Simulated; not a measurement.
Level of theory: DFT PBE, scalar-relativistic, plane waves, PAW. Settings: cutoff 420 eV, Γ-centred meshes spaced at most about 0.3 Å⁻¹ (2π included), Gaussian smearing. No spin polarisation.

Each guess is relaxed in cell and atoms at zero pressure, on a coarse mesh first where it starts far from rest and then on a converged one. The steps can't lower the symmetry of the start, but it can rise. Energies are static (0 K, no zero-point motion).

Two unrelaxed guesses for LiCl:

A.

```xyz
6
Lattice="5.5524 0.0000 0.0000 -2.7762 4.8085 0.0000 0.0000 0.0000 3.2745" Properties=species:S:1:pos:R:3 pbc="T T T"
Li    3.4572    0.0000    2.1830
Li   -1.7286    2.9940    1.0915
Li    1.0476    1.8145    0.0000
Cl    2.0952    0.0000    0.5458
Cl   -1.0476    1.8145    2.7287
Cl    1.7286    2.9940    1.6372
```

B.

```xyz
2
Lattice="0.0000 2.4796 2.4796 2.4796 0.0000 2.4796 2.4796 2.4796 0.0000" Properties=species:S:1:pos:R:3 pbc="T T T"
Li    1.2398    1.2398    1.2398
Cl    2.4796    2.4796    2.4796
```

**Question.** Where do they end, and which end is lower?

**Answer.** B ends lower, by 35 meV/atom. A: P3_221 at 14.6 Å³/atom → P3_221 at 20.5 Å³/atom; B: F-43m at 15.2 Å³/atom → F-43m (zinc blende type) at 21.0 Å³/atom. Counting Cl atoms around Li (those within 1.25 times the shortest such distance or 1.15 times the sum of covalent radii), the end of A and the end of B both have Li 4. End of A. Conventional cell: a = 6.192 Å, c = 3.701 Å. Li has 4 Cl at 2.40–2.42 Å; around Cl lie 4 Li at 2.40–2.42 Å. End of B. Conventional cell: a = 5.516 Å. Li has 4 Cl at 2.39 Å; Cl has 4 Li at 2.39 Å.

Shaken at random and relaxed again, the end of A came back. Shaken at random and relaxed again, the end of B came back. Neither end is the lowest form computed: that has the wurtzite type, space group P6_3mc (No. 186), is reached from a Materials Project cell and lies 4 meV/atom below the better end. Some candidate types were left out of the draw beforehand, so a known form may be missing.
